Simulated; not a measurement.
# SrCd (Pm-3m): convergence with wavefunction cutoff

Aim: find how far wavefunction cutoff must go before the results for SrCd settle, at r2SCAN. This setting moves, with any that are tied to it; all else stays.

Program: an electronic-structure code. These are calculated values, not measurements. Logs are shortened: lines on timing, memory, paths and dates and some standing lists are left out, and cuts for length are marked.

## (1) Starting point

It takes space group Pm-3m (No. 221, cubic). The conventional cell has a = 4.003 Å, b = 4.003 Å, c = 4.003 Å, α = 90.00°, β = 90.00°, γ = 90.00°. Cd (site symmetry m-3m) has 8 Sr at 3.47 Å as nearest neighbours. Sr (site symmetry m-3m) has 8 Cd at 3.47 Å as nearest neighbours.

## (2) With wavefunction cutoff 200 eV

Contents of input.yaml:

```yaml
crystal:
  lattice:
    - [4.003, 0.0, 0.0]
    - [0.0, 4.003, 0.0]
    - [0.0, 0.0, 4.003]
  atoms:
    - { symbol: Cd, position: [0.0, 0.0, 0.0] }
    - { symbol: Sr, position: [0.5, 0.5, 0.5] }
hamiltonian:
  xc: r2scan
  pseudopotentials: { kind: paw }
kpoints:
  mp_grid: { grid: [6, 6, 6] }
scf:
  occupations: { method: fermi_dirac, width: 0.1 }
output:
  forces: true
  stress: true
  eigenvalues: true
basis:
  ecutwfc: "200 eV"
```

Potentials or basis: built-in PAW.

The run is started by

```sh
dft run input.yaml --threads 2 --pin off --max-ram 5632MiB --backend cpu --events-out ev --progress --plain --runs-dir out
```

Output:

```text
Warning: basis.ecutwfc = 200 eV is below the records' recommended 500 eV, and the density's cutoff is lower with it unless basis.ecutrho_ratio is high enough to keep the records' density cutoff: compare with a run at a higher cutoff
Warning: RAYON_NUM_THREADS=2 ignored (pool sized by the plan → 2); use --threads N
Engine: dft, aarch64-unknown-linux-gnu
Pseudopotentials: kind: paw
Pseudopotential: Cd, paw, valence charge 20, recommended cutoff 500 eV (meta_gga), Cd.paw
Pseudopotential: Sr, paw, valence charge 10, recommended cutoff 500 eV (meta_gga), Sr.paw
Functional definition: r2SCAN
  parameter k0 = 0.174
  parameter k1 = 0.065
  parameter a1 = 4.9479
  exchange = r2scan_x(k0 = k0, k1 = k1, a1 = a1)
  correlation = r2scan_c
Crystal: 2 atoms, lattice volume = 64.144 Å³
Basis set: ecut = 200 eV, 437 PW (Γ), exchange–correlation on 80×80×80 points (64 copies of the dense FFT grid, shifted against one another)
Bands: 19, of which v1, the nominal top of the filled ones, is band 15 counted from 1 (14 counted from 0)
Symmetry: 48 space group operations
Space group: Pm-3m (ITA 221), of the structure as read, at distance tolerance 4.0e-5 Å
k-points: 20 of 216
Non-local potential: Cd, projectors of the file, l = 0: 3, l = 1: 2, l = 2: 2, l = 3: 1
Non-local potential: Sr, projectors of the file, l = 0: 3, l = 1: 2, l = 2: 2
PAW form: soft (Blöchl's): semilocal exchange-correlation on the pseudo side does not see the compensation charge
PAW frozen core: Cd, regenerated for the run's functional (the file was generated under x = pbe(κ = 0.804, μ = 0.2195149727645171), c = pbe(β = 0.06672455060314922))
PAW frozen core: Sr, regenerated for the run's functional (the file was generated under x = pbe(κ = 0.804, μ = 0.2195149727645171), c = pbe(β = 0.06672455060314922))
PAW one-centre angular grid: Cd, 590 points (default); XC on 160 Gauss nodes
PAW one-centre angular grid: Sr, 302 points (default); XC on 160 Gauss nodes
Initial density: superposition of atomic densities (neutral atoms: chi_scale 0, normalization atom), corrected by the library's trained network
Initial wavefunctions: pseudopotential atomic-orbital guess
Functional: x = r2scan, c = r2scan; τ floored in thin density (d = 2e-4 eV/Å³)
SCF iter   1: F=—  HF=-11811.665704 eV  |F-HF|=—  |Δ(HF+E_count)|=         —  Δρ=9.58e-2  dr2=2.71e0  dr2_τ=4.40e-1  ethr=1.77e-3  ⟨swp⟩=5.1  Hψ=1719  notcnv=0
preconditioner: auto → Kerker (q_TF=auto, 2.404 Å⁻¹)  [metal: Δε(μ)=0.226 eV  Ē_g=12.922 eV  σ=0.100 eV  W_gap=0.48  n_scr=18 (ndim 8)  ℏωp=20.7 eV  f_vac=0.000  D(μ)=1.47/eV (n_scr^D=6)]
SCF iter   2: F=—  HF=-11810.642243 eV  |F-HF|=—  |Δ(HF+E_count)|=    1.02e0  Δρ=3.13e-2  dr2=2.12e-1  dr2_τ=3.67e-2  ethr=1.77e-3  ⟨swp⟩=2.0  Hψ=920  notcnv=0
SCF iter   3: F=—  HF=-11810.618694 eV  |F-HF|=—  |Δ(HF+E_count)|=   2.35e-2  Δρ=7.38e-3  dr2=2.66e-2  dr2_τ=3.11e-3  ethr=7.05e-4  ⟨swp⟩=2.0  Hψ=765  notcnv=0
SCF iter   4: F=—  HF=-11810.622364 eV  |F-HF|=—  |Δ(HF+E_count)|=   3.67e-3  Δρ=1.29e-3  dr2=1.92e-3  dr2_τ=1.70e-5  ethr=8.85e-5  ⟨swp⟩=2.0  Hψ=474  notcnv=0
SCF iter   5: F=—  HF=-11810.621852 eV  |F-HF|=—  |Δ(HF+E_count)|=   5.12e-4  Δρ=6.26e-4  dr2=1.91e-4  dr2_τ=5.69e-6  ethr=6.40e-6  ⟨swp⟩=2.0  Hψ=636  notcnv=0
SCF iter   6: F=—  HF=-11810.621794 eV  |F-HF|=—  |Δ(HF+E_count)|=   5.82e-5  Δρ=9.05e-5  dr2=1.13e-5  dr2_τ=2.81e-7  ethr=6.36e-7  ⟨swp⟩=2.4  Hψ=692  notcnv=0
SCF iter   7: F=—  HF=-11810.621800 eV  |F-HF|=—  |Δ(HF+E_count)|=   6.92e-6  Δρ=3.66e-5  dr2=9.55e-7  dr2_τ=2.56e-8  ethr=3.76e-8  ⟨swp⟩=2.8  Hψ=635  notcnv=0
SCF iter   8: F=-11810.621801 eV  HF=-11810.621801 eV  |F-HF|=2.76e-8  |Δ(HF+E_count)|=   1.22e-7  Δρ=5.98e-6  dr2=1.81e-8  dr2_τ=7.17e-10  ethr=3.33e-10  ⟨swp⟩=6.5  Hψ=1683  notcnv=0
SCF 1 converged in 8 iterations: F = -11810.621801 eV  dr2 = 1.81e-8
SCF converged after 8 iterations
Free energy (F): -11810.621801 eV
Harris-Foulkes:  -11810.621801 eV  (|F-HF|=2.76e-8)
Internal energy: -11810.573181 eV  (E = F + TS)
E sigma→0 (E₀):  -11810.597491 eV
Entropy (-TS):   -0.048620 eV (-24.310 meV/atom)
Fermi energy:    9.366332 eV
--- Per-component energies (eV) ---
  E_band       = -646.650789
  E_kinetic    = 791.379801
  E_local      = -4407.717522  (includes V_loc(G=0)·N_el)
  E_nonlocal   = 195.262468
  E_hartree    = 1886.673136
  E_xc         = -337.971066
  E_vxc        = -433.513296  (∫ρ·V_xc dr)
  E_paw        = -6808.950385  (= ΣΔE_a)
  E_vpaw       = -593.403010  (= ΣTr[D̂ρ^β])
  E_aug_tail   = -0.000662  (compensation charges beyond the density's cutoff)
  E_vtau       = 27.995857  (kinetic-family band-sum trace: ∫τ·v_τ [+ j·A + Jᵃ·Aᵃ] dr)
  E_ewald      = -3128.538143
  E_core_change = -0.710807  (= ΣΔE_core)
  E_smearing   = -0.048620  (= −TS)
  E_closure    = 0.000000  (closes the sum)
  Σ components = -11810.621801   (vs F -11810.621801, Δ=0.00e0)
--- Forces (eV/Å), atoms counted from 1 ---
  atom   1  Cd    -0.00000000    -0.00000000     0.00000000
  atom   2  Sr     0.00000000     0.00000000     0.00000000
  max |Σ_I F_I| component: 1.31e-31 eV/Å
--- Stress (GPa, compression-positive) ---
        0.972147       0.000000       0.000000
        0.000000       0.972147       0.000000
        0.000000       0.000000       0.972147
  P = ⅓ Tr σ = 0.9721 GPa (9.721 kbar)
--- Band table (eV; the first three rows and the last of 20) ---
  k-point 0: bands = ["-99.8814", "-59.4924", "-59.4924", "-59.4924", "-28.0245", "-9.3196", "-9.3196", "-9.3196", "-1.2183", "-1.2183", "-0.8426", "-0.8426", "-0.8426", "3.2590", "10.8648", "10.8648", "13.5466", "13.5466", "13.5467"]
  k-point 1: bands = ["-99.8053", "-59.4127", "-59.4127", "-59.3842", "-28.0170", "-9.3599", "-9.3035", "-9.3035", "-0.9588", "-0.7851", "-0.6742", "-0.6742", "-0.6712", "3.6007", "10.2151", "10.9714", "12.8718", "12.8718", "13.3289"]
  k-point 2: bands = ["-99.8101", "-59.4256", "-59.4256", "-59.3658", "-28.0113", "-9.4690", "-9.2980", "-9.2980", "-0.8599", "-0.8260", "-0.7127", "-0.6553", "-0.6553", "4.5193", "8.3614", "11.2396", "12.1191", "12.1191", "14.4185"]
  k-point 19: bands = ["-99.8584", "-59.4605", "-59.4605", "-59.4605", "-27.9894", "-9.4779", "-9.4779", "-9.4779", "-1.0277", "-1.0277", "-1.0277", "-0.5716", "-0.5716", "8.4613", "8.5672", "8.5672", "8.5672", "14.2700", "14.2700"]
```

Wall time 0.76 s (2 threads of Arm Neoverse V2, shared host); peak memory 0.29 GiB.

What came out:

- Free energy: -11810.6218 eV
- Pressure: 1.0 GPa
- Band gap on the k mesh: none (metal or under the smearing width)

## (3) With wavefunction cutoff 250 eV

input.yaml, as its differences from that of step 2:

```diff
@@ -20,2 +20,2 @@
 basis:
-  ecutwfc: "200 eV"
+  ecutwfc: "250 eV"
```

Potentials or basis: built-in PAW.

The run is started by

```sh
dft run input.yaml --threads 2 --pin off --max-ram 5632MiB --backend cpu --events-out ev --progress --plain --runs-dir out
```

Run time: 0.96 s. Hardware: 2 threads of Arm Neoverse V2, shared host; peak memory 0.32 GiB.

What came out:

```
Free energy            : -11822.3700 eV
Pressure               : 1.1 GPa
Band gap on the k mesh : none (metal or under the smearing width)
```

## (4) With wavefunction cutoff 300 eV

input.yaml, as its differences from that of step 3:

```diff
@@ -20,2 +20,2 @@
 basis:
-  ecutwfc: "250 eV"
+  ecutwfc: "300 eV"
```

The run is started by

```sh
dft run input.yaml --threads 2 --pin off --max-ram 5632MiB --backend cpu --events-out ev --progress --plain --runs-dir out
```

It took 0.99 s on 2 threads of Arm Neoverse V2, shared host; peak memory 0.33 GiB.

Results:

| Property | Result |
| --- | --- |
| Free energy | -11823.8630 eV |
| Pressure | 0.9 GPa |
| Band gap on the k mesh | none (metal or under the smearing width) |

## (5) With wavefunction cutoff 350 eV

input.yaml, as its differences from that of step 4:

```diff
@@ -20,2 +20,2 @@
 basis:
-  ecutwfc: "300 eV"
+  ecutwfc: "350 eV"
```

The run is started by

```sh
dft run input.yaml --threads 2 --pin off --max-ram 5632MiB --backend cpu --events-out ev --progress --plain --runs-dir out
```

Run time: 1.3 s. Hardware: 2 threads of Arm Neoverse V2, shared host; peak memory 0.35 GiB.

Results:

```yaml
Free_energy: -11823.9820 eV
Pressure: 0.9 GPa
Band_gap_on_the_k_mesh: none (metal or under the smearing width)
```

## (6) With wavefunction cutoff 400 eV

input.yaml, as its differences from that of step 5:

```diff
@@ -20,2 +20,2 @@
 basis:
-  ecutwfc: "350 eV"
+  ecutwfc: "400 eV"
```

Potentials or basis: built-in PAW.

The run is started by

```sh
dft run input.yaml --threads 2 --pin off --max-ram 5632MiB --backend cpu --events-out ev --progress --plain --runs-dir out
```

Wall time 1.5 s (2 threads of Arm Neoverse V2, shared host); peak memory 0.37 GiB.

It converged, with:

* Free energy: -11823.9881 eV
* Pressure: 0.8 GPa
* Band gap on the k mesh: none (metal or under the smearing width)

## (7) With wavefunction cutoff 450 eV

input.yaml, as its differences from that of step 6:

```diff
@@ -20,2 +20,2 @@
 basis:
-  ecutwfc: "400 eV"
+  ecutwfc: "450 eV"
```

The run is started by

```sh
dft run input.yaml --threads 2 --pin off --max-ram 5632MiB --backend cpu --events-out ev --progress --plain --runs-dir out
```

Run time: 1.7 s. Hardware: 2 threads of Arm Neoverse V2, shared host; peak memory 0.41 GiB.

The run converged. Its results:

| Property | Result |
| --- | --- |
| Free energy | -11823.9934 eV |
| Pressure | 0.8 GPa |
| Band gap on the k mesh | none (metal or under the smearing width) |

## (8) With wavefunction cutoff 500 eV

input.yaml, as its differences from that of step 7:

```diff
@@ -20,2 +20,2 @@
 basis:
-  ecutwfc: "450 eV"
+  ecutwfc: "500 eV"
```

The run is started by

```sh
dft run input.yaml --threads 2 --pin off --max-ram 5632MiB --backend cpu --events-out ev --progress --plain --runs-dir out
```

Wall time 1.8 s (2 threads of Arm Neoverse V2, shared host); peak memory 0.41 GiB.

It converged, with:

- Free energy: -11823.9971 eV
- Pressure: 0.9 GPa
- Band gap on the k mesh: none (metal or under the smearing width)

## (9) With wavefunction cutoff 600 eV

input.yaml, as its differences from that of step 8:

```diff
@@ -20,2 +20,2 @@
 basis:
-  ecutwfc: "500 eV"
+  ecutwfc: "600 eV"
```

Potentials or basis: built-in PAW.

The run is started by

```sh
dft run input.yaml --threads 2 --pin off --max-ram 5632MiB --backend cpu --events-out ev --progress --plain --runs-dir out
```

Wall time 2.1 s (2 threads of Arm Neoverse V2, shared host); peak memory 0.46 GiB.

It converged, with:

| Property | Result |
| --- | --- |
| Free energy | -11824.0004 eV |
| Pressure | 0.9 GPa |
| Band gap on the k mesh | none (metal or under the smearing width) |

## (10) With wavefunction cutoff 800 eV

input.yaml, as its differences from that of step 9:

```diff
@@ -20,2 +20,2 @@
 basis:
-  ecutwfc: "600 eV"
+  ecutwfc: "800 eV"
```

The run is started by

```sh
dft run input.yaml --threads 2 --pin off --max-ram 5632MiB --backend cpu --events-out ev --progress --plain --runs-dir out
```

Wall time 3.5 s (2 threads of Arm Neoverse V2, shared host); peak memory 0.63 GiB.

Results (log left out):

- Free energy: -11824.0030 eV
- Pressure: 0.8 GPa
- Band gap on the k mesh: none (metal or under the smearing width)

## (11) The series at a glance

```
wavefunction cutoff  energy less the tightest run, at zero smearing (meV/atom)  pressure (GPa)  SCF cycles  CPU time (s)  peak memory (GiB)
             200 eV                                                    6689.93            0.97           8           1.4               0.29
             250 eV                                                     816.38            1.05           7           1.8               0.32
             300 eV                                                      69.95            0.88           7           1.8               0.33
             350 eV                                                      10.48            0.86           7           2.4               0.35
             400 eV                                                       7.43            0.85           7           2.8               0.37
             450 eV                                                       4.77            0.85           7           3.2               0.41
             500 eV                                                       2.94            0.85           7           3.4               0.41
             600 eV                                                       1.30            0.85           7             4               0.46
             800 eV                                                       0.00            0.85           7           6.9               0.63
```

Against the tightest run, the pressure stays within 0.1 GPa from 300 eV on. Not settled before the last step: the energy (to 1 meV/atom). The tightest run that finished is the yardstick and may itself not be fully converged.

Caveats: the PAW data sets come from PBE, with cores solved anew for the run's functional, which leaves a small shift of forces and pressure.
